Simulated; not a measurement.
YP (started from an entry of an open crystallographic database), relaxed with r2SCAN. The symmetry is Fm-3m (No. 225, cubic); conventional cell a = 5.684 Å, 22.95 Å³ an atom. Y is surrounded by 6 P at 2.84 Å; P is surrounded by 6 Y at 2.84 Å. Spin-unpolarised throughout.

```
Y P
1.0
     0.00000    2.84200    2.84200
     2.84200    0.00000    2.84200
     2.84200    2.84200    0.00000
Y P
1 1
Cartesian
  2.8420 2.8420 2.8420
  0.0000 0.0000 0.0000
```

Calculated gaps on this cell:
```
 level  k mesh             gap (eV)  edges  least direct gap (eV)
   PBE   8×8×8  none (overlap 0.79)      –                   0.28
r2SCAN   8×8×8  none (overlap 0.53)      –                   0.59
```

Task: What do measurements give for lattice constant a, and how far off are the calculations?

Result:
Set against measured values:
- Lattice constant a, measured 5.661 Å: PBE 5.669 (+0.1 %), r2SCAN 5.684 (+0.4 %). Source: 5.661 Å (cubic cell edge; a printed reference work on crystal structures of refractory silicides and phosphides, original work of 1963).
The calculated lattice is static; the measured one holds thermal expansion and zero-point motion. Reports marked as nanostructured, strained, doped, implanted or mixed samples, and transport gaps, were set aside.

Overlapping bands make a metal at that level, for which these meshes are coarse; small forces, stresses and energy differences are uncertain.

Wall time of the runs with 2 atoms in the input: PBE band structure, 2 s; r2SCAN single point, 3.3 s; PBE relaxation, 4.4 s; r2SCAN relaxation, 8.9 s. They ran on 2 threads (processor not recorded). Launch command: `dft run input.yaml --threads 2 --pin off --max-ram 2211MiB --backend cpu --events-out ev --progress --plain --runs-dir out`. Each time covers all that its run computed. The program was a development build.
